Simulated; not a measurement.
The cell is COD entry 1535927, as deposited and not checked against the literature; nothing was relaxed.

Sr$_{2}$N: DFT, PBE, all-electron LAPW, scalar-relativistic.

```yaml
crystal:
  lattice:
    - [1.8810998324, 1.0860534946, 6.52967]
    - [-1.8810998324, 1.0860534946, 6.52967]
    - [0.0, -2.1721069892, 6.52967]
  atoms:
    - { symbol: Sr, position: [0.2639, 0.2639, 0.2639] }
    - { symbol: Sr, position: [0.7361, 0.7361, 0.7361] }
    - { symbol: "N", position: [0.0, 0.0, 0.0] }
kpoints:
  mp_grid: { grid: [8, 8, 8] }
  band_path:
    path:
      - [0.0, 0.0, 0.0]
      - [0.5, 0.5, 0.5]
      - [0.8148904547, 0.1851095453, 0.5]
      - [0.5, -0.1851095453, 0.1851095453]
      - [0.5, 0.0, 0.0]
      - [0.0, 0.0, 0.0]
      - [0.3425547727, -0.3425547727, 0.0]
      - [0.6574452273, 0.0, 0.3425547727]
      - [0.5, 0.0, 0.5]
    npoints: 8
scf:
  occupations: { method: fermi_dirac, width: 0.03 }
hamiltonian:
  xc: pbe
  pseudopotentials: { kind: all_electron, lapw: { basis_error: 0.001 } }
output:
  forces: true
  stress: true
  eigenvalues: true
  populations: true
  dos: { projected: true, de: 0.2, e_range: [-14, 8] }
```

Output:

```
Sr: projections on atomic orbitals take those of the free atom 1s2 2s2 2p6 3s2 3p6 3d10 4s2 4p6 5s2, of charge +0.00 (hamiltonian.pseudopotentials.projection_atoms)
N: projections on atomic orbitals take those of the free atom 1s2 2s2 2p3, of charge +0.00 (hamiltonian.pseudopotentials.projection_atoms)
LAPW: plane waves up to 7.424 Å⁻¹, error target 1.0e-3 eV per atom; small_component_spin mean_spin; N in spheres of 1.220 Å, 5 of its electrons in bands, Dirac shells []; Sr in spheres of 1.343 Å, 28 of its electrons in bands, Dirac shells []
Engine: dft
Pseudopotentials: kind: all_electron
Pseudopotential: Sr, LAPW, valence charge 28, Koelling and Harmon's equation, gaussian nucleus
Pseudopotential: N, LAPW, valence charge 5, Koelling and Harmon's equation, gaussian nucleus
Functional definition: PBE
  parameter kappa = 0.804
  parameter beta = 0.06672455060314922
  exchange = pbe_x(kappa = kappa, mu = beta*pi^2/3)
  correlation = pbe_c(beta = beta)
Crystal: 3 atoms, lattice volume = 80.040 Å³
Basis set: ecut = 209.9670639264743 eV, 561 PW (Γ), FFT grids on a1−a3, a2−a3, a3, exchange–correlation at level 2
Bands: 37, of which v1, the nominal top of the filled ones, is band 31 counted from 1 (30 counted from 0)
Symmetry: 12 space group operations
Space group: R-3m (ITA 166), of the structure as read, at distance tolerance 4.3e-5 Å
k-points: 65 of 512
Non-local potential: Sr, projectors of the file, none
Non-local potential: N, projectors of the file, none
Initial density: superposition of atomic densities (chi_scale 0.1, normalization cell, long waves kept (reshape's long-wave potential 0.23 eV rms))
Initial wavefunctions: plane waves of lowest kinetic energy (no species holds an atomic orbital)
Functional: x = pbe(κ = 0.804, μ = 0.2195149727645171), c = pbe(β = 0.06672455060314922)
iter 1 solved again at ethr=2.14e-2 eV; its pass at ethr=1.00e-1 eV (dr2=1.30e1 eV) is discarded
SCF iter   1: F=—  HF=-174535.206399 eV  |F-HF|=—  |Δ(HF+E_count)|=         —  Δρ=7.34e-2  dr2=1.30e1  ethr=2.14e-2  ⟨swp⟩=2.0  Hψ=14236  notcnv=0
preconditioner: auto → LDOS  [metal: Δε(μ)=0.003 eV  Ē_g=15.552 eV  σ=0.030 eV  W_gap=0.02  n_scr=28 (ndim 8)  ℏωp=18.1 eV  f_vac=0.011  D(μ)=2.99/eV (n_scr^D=28)  β→1.0]
SCF iter   2: F=—  HF=-174537.481428 eV  |F-HF|=—  |Δ(HF+E_count)|=    2.28e0  Δρ=1.10e-1  dr2=2.00e1  ethr=2.14e-2  ⟨swp⟩=3.1  Hψ=6775  notcnv=0  recentre
SCF iter   3: F=—  HF=-174530.559498 eV  |F-HF|=—  |Δ(HF+E_count)|=    6.92e0  Δρ=2.93e-2  dr2=2.73e0  ethr=2.14e-2  ⟨swp⟩=3.0  Hψ=6600  notcnv=0
SCF iter   4: F=—  HF=-174529.886022 eV  |F-HF|=—  |Δ(HF+E_count)|=   6.73e-1  Δρ=1.38e-2  dr2=3.34e-1  ethr=4.48e-3  ⟨swp⟩=3.1  Hψ=7833  notcnv=0
SCF iter   5: F=—  HF=-174529.877189 eV  |F-HF|=—  |Δ(HF+E_count)|=         —  Δρ=3.85e-3  dr2=5.89e-2  ethr=5.47e-4  ⟨swp⟩=3.0  Hψ=7886  notcnv=0
the basis was enlarged: its passes take 492.9 KiB over the memory plan, 1 of 1 planned eigensolver slots
SCF iter   6: F=—  HF=-174529.887868 eV  |F-HF|=—  |Δ(HF+E_count)|=   1.07e-2  Δρ=4.97e-3  dr2=6.03e-2  ethr=9.65e-5  ⟨swp⟩=2.0  Hψ=7283  notcnv=0
SCF iter   7: F=—  HF=-174529.875929 eV  |F-HF|=—  |Δ(HF+E_count)|=   1.19e-2  Δρ=2.16e-3  dr2=1.10e-2  ethr=9.65e-5  ⟨swp⟩=2.1  Hψ=6956  notcnv=0
iter 8 solved again at ethr=6.39e-7 eV; its pass at ethr=1.80e-5 eV (dr2=3.90e-4 eV) is discarded
SCF iter   8: F=—  HF=-174529.873755 eV  |F-HF|=—  |Δ(HF+E_count)|=   2.17e-3  Δρ=4.01e-4  dr2=3.87e-4  ethr=6.39e-7  ⟨swp⟩=2.0  Hψ=12008  notcnv=0
SCF iter   9: F=—  HF=-174529.873705 eV  |F-HF|=—  |Δ(HF+E_count)|=   4.94e-5  Δρ=6.10e-5  dr2=1.14e-5  ethr=6.35e-7  ⟨swp⟩=2.7  Hψ=6914  notcnv=0
SCF iter  10: F=—  HF=-174529.873698 eV  |F-HF|=—  |Δ(HF+E_count)|=   7.27e-6  Δρ=1.30e-5  dr2=3.84e-7  ethr=1.87e-8  ⟨swp⟩=3.0  Hψ=7059  notcnv=0
SCF iter  11: F=-174529.873698 eV  HF=-174529.873697 eV  |F-HF|=1.88e-8  |Δ(HF+E_count)|=   3.36e-7  Δρ=4.73e-6  dr2=2.65e-8  ethr=6.29e-10  ⟨swp⟩=2.8  Hψ=6954  notcnv=0
SCF 1 converged in 11 iterations: F = -174529.873698 eV  dr2 = 2.65e-8
NSCF: frozen V_eff on 65 k-points
SCF converged after 11 iterations
Free energy (F): -174529.873698 eV
Harris-Foulkes:  -174529.873697 eV  (|F-HF|=1.88e-8)
Internal energy: -174529.870114 eV  (E = F + TS)
E sigma→0 (E₀):  -174529.871906 eV
Entropy (-TS):   -0.003583 eV (-1.194 meV/atom)
Fermi energy:    9.035536 eV
--- Per-component energies (eV) ---
  E_band       = -6564.574448
  E_kinetic    = 179665.251413
  E_xc         = -5915.798665
  E_electrostatic = -348279.322862  (all electrons and nuclei)
  E_smearing   = -0.003583  (= −TS)
  E_closure    = 0.000000  (closes the sum)
  E_atoms      = -174516.723572  (free atoms, spherical and without spin; not in F)
  Σ components = -174529.873698   (vs F -174529.873698, Δ=0.00e0)
  Basis errors (estimates in eV, not in F): energy 5.1e-4 per atom: plane waves 4.7e-4 (2.7e-4 summed), levels above the bands 7.5e-79, relativity 1.4e-8, radial functions 3.7e-5, core shells 1.5e-6; eigenvalues (radial functions only) 8.4e-6; not estimated: angular momenta, meshes, grids; target (lapw.basis_error) 1.0e-3; muffin-tin radii N 1.220 Å, Sr 1.343 Å
--- Forces (eV/Å), atoms counted from 1 ---
  atom   1  Sr     0.00000000     0.00000000    -0.02929313
  atom   2  Sr     0.00000000    -0.00000000     0.02929313
  atom   3  N      0.00000000    -0.00000000     0.00000000
  max |Σ_I F_I| component: 3.47e-18 eV/Å
--- Stress (GPa, compression-positive) ---
        3.037722       0.000000       0.000000
        0.000000       3.037722       0.000000
        0.000000      -0.000000       4.144182
  P = ⅓ Tr σ = 3.4065 GPa (34.065 kbar)
--- Band table (eV; the first three rows and the last of 65) ---
  k-point 0: bands = ["-318.3005", "-318.3005", "-240.6706", "-240.6706", "-240.6706", "-240.6706", "-240.6691", "-240.6691", "-112.6143", "-112.6143", "-112.6143", "-112.6143", "-112.6130", "-112.6130", "-112.6097", "-112.6097", "-112.6097", "-112.6097", "-25.8476", "-25.7428", "-8.5236", "-7.6787", "-7.6787", "-7.5917", "-7.5870", "-7.5870", "-2.6429", "6.2679", "7.0853", "7.5736", "7.5736", "12.3279", "12.3332", "12.6908", "12.6908", "14.1250", "14.6786"]
  k-point 1: bands = ["-318.3005", "-318.3005", "-240.6706", "-240.6706", "-240.6706", "-240.6706", "-240.6691", "-240.6691", "-112.6143", "-112.6143", "-112.6143", "-112.6143", "-112.6130", "-112.6130", "-112.6097", "-112.6097", "-112.6097", "-112.6097", "-25.8357", "-25.7383", "-8.4932", "-7.7963", "-7.7108", "-7.6788", "-7.5953", "-7.5837", "-2.5882", "6.4973", "6.7996", "7.6180", "8.0229", "11.6714", "12.3955", "12.6235", "12.8774", "13.6628", "14.4632"]
  k-point 2: bands = ["-318.3005", "-318.3005", "-240.6706", "-240.6706", "-240.6706", "-240.6706", "-240.6691", "-240.6691", "-112.6143", "-112.6143", "-112.6143", "-112.6143", "-112.6130", "-112.6130", "-112.6097", "-112.6097", "-112.6097", "-112.6097", "-25.8055", "-25.7287", "-8.4486", "-8.0339", "-7.8428", "-7.7802", "-7.6224", "-7.6091", "-2.4983", "6.6729", "7.0622", "7.7018", "8.4679", "10.9738", "11.7003", "12.8227", "13.3436", "13.3944", "14.6392"]
  k-point 64: bands = ["-318.3005", "-318.3005", "-240.6706", "-240.6706", "-240.6706", "-240.6706", "-240.6691", "-240.6691", "-112.6143", "-112.6143", "-112.6143", "-112.6143", "-112.6130", "-112.6130", "-112.6097", "-112.6097", "-112.6097", "-112.6097", "-25.8418", "-25.7488", "-8.4352", "-7.7074", "-7.6721", "-7.6721", "-7.5938", "-7.5938", "-2.6020", "5.8370", "7.5892", "7.5892", "8.4021", "10.0808", "12.8526", "12.8557", "12.8557", "13.3527", "14.4760"]
--- Löwdin populations: 3 sites ---
  site symbol       q [e]
     0     Sr     36.7225
     1     Sr     36.7225
     2      N      8.7689
  spilling = 0.009470 (of n_electrons = 83.000000)
```

populations.tsv:

```
# site	symbol	l	j	q
# orbitals = lowdin
# n_electrons = 83.000000
# spilling = 0.009470
# projection_atom_Sr: 1s2 2s2 2p6 3s2 3p6 3d10 4s2 4p6 5s2
# projection_atom_N: 1s2 2s2 2p3
0	Sr	0_1S	-	1.999999
0	Sr	0_2S	-	1.999939
0	Sr	0_3S	-	1.998826
0	Sr	0_4S	-	1.973240
0	Sr	0_5S	-	0.772357
0	Sr	1_2P	-	6.000000
0	Sr	1_3P	-	5.999945
0	Sr	1_4P	-	5.978243
0	Sr	2_3D	-	9.999994
1	Sr	0_1S	-	1.999999
1	Sr	0_2S	-	1.999939
1	Sr	0_3S	-	1.998826
1	Sr	0_4S	-	1.973240
1	Sr	0_5S	-	0.772357
1	Sr	1_2P	-	6.000000
1	Sr	1_3P	-	5.999945
1	Sr	1_4P	-	5.978243
1	Sr	2_3D	-	9.999994
2	N	0_1S	-	1.999262
2	N	0_2S	-	1.857770
2	N	1_2P	-	4.911911
```

The run behind this (3 atoms in its input) took 44 s of wall time on one thread (processor not recorded). The program was a development build.
